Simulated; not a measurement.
# Defect calculation, host Te2Mo

All numbers below come from DFT PBE, scalar-relativistic, plane waves, PAW. (420 eV cutoff, 2×2×2 k-mesh, Gaussian smearing of 0.01 eV, collinear spin in charge 0 alone)

Host crystal, relaxed:

```yaml
crystal:
  lattice:
    - [3.55666, 0.00000, 0.00000]
    - [-1.77833, 3.08016, 0.00000]
    - [0.00000, 0.00000, 15.33161]
  atoms:
    - { symbol: Te, position: [0.33333, 0.66667, 0.63207] }
    - { symbol: Te, position: [0.66667, 0.33333, 0.13207] }
    - { symbol: Te, position: [0.66667, 0.33333, 0.36793] }
    - { symbol: Te, position: [0.33333, 0.66667, 0.86793] }
    - { symbol: Mo, position: [0.33333, 0.66667, 0.25000] }
    - { symbol: Mo, position: [0.66667, 0.33333, 0.75000] }
```

Supercell of 72 atoms, rows in host cell vectors: -2 -4 0; 4 2 0; 0 0 1. Atoms relax at the host's cell from a start displaced at random by 0.06 Å near the defect, so other minima may exist. The cell is small, so energies carry finite-size errors of tenths of an eV. The host's Kohn–Sham gap is 0.97 eV. Atoms are taken from and returned to the elements' standard states. Charged cells are corrected for image charges with the computed static dielectric tensor (mean 15.4) and aligned with the host's potential at far atoms (alignment terms reach 0.12 eV). No band-filling term is added, and the Fermi level counts from the host's valence band top.

Spin-orbit coupling is left out, which matters for the bands and energies of heavy elements. Starting moments were lost in some runs.

The defect is a foreign atom on a Te site at (0.333, 0.667, 0.632) of the host cell.

| charge | E_f at the valence band top (eV) | over the neutral state (eV) | moment (μB) | largest move (Å) | atoms near the site |
| --- | --- | --- | --- | --- | --- |
| +1 | -0.10 | -0.85 | 0.00 | 0.20 | 3 Mo at 2.61 Å |
| 0 | 0.75 | 0.00 | 0.00 | 0.19 | 2 Mo at 2.62 Å, 1 Mo at 2.63 Å |

Among the charges computed the stable one is +1 at the valence band top, changing to 0 at 0.85 eV. In charge 0 the cell has partly filled bands: a level of the defect may be part filled, the carrier may sit in the host's bands, or levels may cross between the k points, so transitions that involve it are doubtful.

Which element is it? Judge by the nearest distance in charge 0 and covalent radii.
A. Hf
B. Fe
C. Rh
D. Br
E. F

D. The nearest neighbour is Mo at 2.62 Å, and the summed covalent radii with Mo are 2.74 Å for Br, 2.11 Å for F, 2.86 Å for Fe, 3.29 Å for Hf, 2.96 Å for Rh, so Br fits best. Bonds can miss such sums by a tenth of an ångström or more.

Cost: 3 runs of about 7.5 core-hours in all, on Intel Xeon Platinum 8488C (Sapphire Rapids) (shared hosts).